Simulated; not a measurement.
**MgO: equation of state with r2SCAN**

Crystal: MgO.

```
Mg O
1.0
     0.00000    2.09700    2.09700
     2.09700    0.00000    2.09700
     2.09700    2.09700    0.00000
Mg O
1 1
Direct
  0.00000 0.00000 0.00000
  0.50000 0.50000 0.50000
```

The cell is a database's computed one.

```json
{"Program": "unnamed code", "Task": "equation of state", "Functional": "r2SCAN", "Potentials or basis": "all-electron LAPW, scalar-relativistic", "Basis error allowed": "0.001 eV/atom", "k mesh": "11 × 11 × 11", "Occupations": "fermi-dirac, width 0.05 eV", "Spin": "no spin polarisation"}
```

```
Equilibrium volume                      : 9.29 Å³/atom
Bulk modulus                            : 167 GPa
Pressure derivative of the bulk modulus : 4.1
```

Energy against volume, from the lowest point:
```tsv
volume (Å³/atom)	energy (meV/atom)
8.668	23.82
8.853	11.19
9.037	3.41
9.221	0.00
9.406	0.54
9.590	4.67
9.775	12.02
```

All runs of the series together: 82 s on 1 thread of Arm Neoverse N1, on a shared host.
